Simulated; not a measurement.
# BN: the effect of functional

BN:

```
N B
1.0
     2.60403    0.00000    0.00000
    -1.30201    2.25516    0.00000
     0.00000    0.00000    4.30976
N B
2 2
Direct
  0.33333 0.66667 0.12528
  0.66667 0.33333 0.62528
  0.33333 0.66667 0.49972
  0.66667 0.33333 0.99972
```

Measurements of this composition are mostly on another form, of space group No. 194.

The cell isn't the ideal one: volume scaled by 1.06.

Alike in all runs:

| Property | Result |
| --- | --- |
| Program | unnamed code |
| Task | single point |
| Potentials or basis | all-electron LAPW, scalar-relativistic |
| Basis error allowed | 0.002 eV/atom |
| k mesh | 12 × 12 × 6 |
| Occupations | fermi-dirac, width 0.05 eV |
| Spin | no spin polarisation |

```csv
functional,cutoff,gap on the mesh (eV),pressure (GPa),largest force (eV/Å)
LDA,395 eV (chosen from the basis error),5.05,-32.0,0.06
PBEsol,393 eV (chosen from the basis error),5.06,-24.9,0.06
r2SCAN,392 eV (chosen from the basis error),?,?,?
```

What does the run with functional r2SCAN give?

gap on the mesh 5.80 eV; pressure -24.2 GPa; largest force 0.07 eV/Å.

A k mesh can miss the band edges.

Runs at the PBE level aren't shown here.

Wall times with 4 atoms in the input: LDA single point, 13 s; r2SCAN single point, 14 s. They ran on 2 threads of Arm Neoverse V1. Launch command: `dft run input.yaml --threads 2 --pin off --max-ram 8192MiB --backend cpu --events-out ev --progress --plain --runs-dir out`. Each time covers all that its run computed. The hosts were shared with other jobs. The program was a development build.
